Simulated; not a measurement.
LaB2C2

**What was measured.** A cell as deposited of tetragonal LaB2C2 (space group P4/mbm), temperature not stated, from the Crystallography Open Database (2001), has a, c = 5.402, 3.959 Å and 11.55 Å³/atom.

The computed numbers are results of PBE, scalar-relativistic (no spin polarisation) in a plane-wave PAW code at 420 eV, 6×6×6 k-mesh, Gaussian smearing of 0.05 eV. The datasets are the program's generated set soft_2.

```yaml
crystal:
  lattice:
    - [5.39885, 0.00000, 0.00000]
    - [0.00000, 5.39885, 0.00000]
    - [0.00000, 0.00000, 3.99197]
  atoms:
    - { symbol: La, position: [0.00000, 0.00000, 0.00000] }
    - { symbol: La, position: [0.50000, 0.50000, 0.00000] }
    - { symbol: B, position: [0.36204, 0.86204, 0.50000] }
    - { symbol: B, position: [0.13796, 0.36204, 0.50000] }
    - { symbol: B, position: [0.63796, 0.13796, 0.50000] }
    - { symbol: B, position: [0.86204, 0.63796, 0.50000] }
    - { symbol: C, position: [0.16091, 0.66091, 0.50000] }
    - { symbol: C, position: [0.33909, 0.16091, 0.50000] }
    - { symbol: C, position: [0.83909, 0.33909, 0.50000] }
    - { symbol: C, position: [0.66091, 0.83909, 0.50000] }
```

The chain of runs began from a cell as deposited in COD, expanded in volume.

The geometry was relaxed with PBE and stays fixed; the gap of the first row includes a band path, the others are on their meshes. A negative pressure means that the level wants a smaller cell.

```tsv
level	k-mesh	gap (eV)	P (GPa)	f electrons (Löwdin)	rough cost (core-min)
PBE	6×6×6	metal	0.0	0.27	–
PBEsol	6×6×6	metal	-3.7	0.27	0.5
LDA	6×6×6	metal	-7.4	0.28	0.5
```

**Question.** And under r²SCAN (6×6×6, 500 eV): gap, pressure?

**Answer.** Gap zero (metallic), pressure -0.5 GPa; cost about 60 core-seconds.

**Question.** Give the gap and the pressure for PBE with spin–orbit coupling (6×6×6).

**Answer.** Gap zero (metallic), pressure 0.0 GPa; cost about 4 core-minutes.

**Reading the ladder.**

To first order a pressure P at this geometry moves the equilibrium volume by ΔV/V ≈ P/B0, with B0 = 148 GPa from PBE's equation of state: r²SCAN −0.51/147.7 = −0.3 %, about 11.6 Å³/atom; PBEsol −3.67/147.7 = −2.5 %, about 11.3 Å³/atom; LDA −7.41/147.7 = −5.0 %, about 11.1 Å³/atom (from 11.64). These are estimates, not relaxations.

The database's cell has 11.55 Å³/atom; among these estimates r²SCAN comes closest, with PBE about as close.

The pressures rise from LDA over PBEsol to PBE. The gradient terms favour an uneven density and so weaken the binding; PBEsol's are smaller than PBE's, and LDA has none.

**Against experiment.** PBE gives 5.399, 3.992 Å and 11.64 Å³/atom, +0.7 % in volume (+0.2 % in length) from the database's cell. The axes miss by −0.1 %, +0.8 %, so errors cancel in the volume. PBE usually overestimates volumes by a few per cent.

Pressures are a third of the stress tensor's trace; costs are rough, on shared cores (Arm Neoverse N1).
